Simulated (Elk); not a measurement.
Al2Pt, DFT, PBEsol, all-electron APW+lo, Dirac cores, scalar-relativistic bands (Elk 11.2.3 with local patches), run on 1 thread of AMD EPYC 7R13 Processor (Zen 3) on a shared host.

The geometry is COD entry 9009032, unchecked; take it as a test cell. The listed cell was then made from it by scaling, straining or moving an atom.

Command: `OMP_NUM_THREADS=1 elk`

```
tasks
  0
  110
  115
  195

xctype
  22

rgkmax
  7

gmaxvr
  14

lmaxapw
  9

lmaxo
  8

lmaxi
  2

nrmtscf
  2

nempty
  4

epspot
  1e-07

epsengy
  0.0001

maxscl
  60

swidth
  0.008

stype
  3

lradstp
  2

mixtype
  3

hmaxvr
  4

tforce
  .true.

sppath
  './'

avec
  0.00000000000 5.72924776614 5.72924776614
  5.72924776614 0.00000000000 5.72924776614
  5.72924776614 5.72924776614 0.00000000000

atoms
  2
  'Al.in'
  2
  0.250000000000 0.250000000000 0.250000000000   0.000 0.000 0.000
  0.750000000000 0.750000000000 0.750000000000   0.000 0.000 0.000
  'Pt.in'
  1
  0.000000000000 0.000000000000 0.000000000000   0.000 0.000 0.000

ngridk
  10 10 10
```

Muffin-tin radii: Al 1.57, Pt 1.99 bohr.

Question: How large is the problem that the program sets up?

Answer: 47 irreducible k-points, a basis of 469 functions at the first k-point.

Question: Estimate the wall time and the peak memory.

Answer: 71 s of wall time for 16 SCF iterations, with a peak of 0.13 GiB. Times on shared machines scatter by tens of per cent.
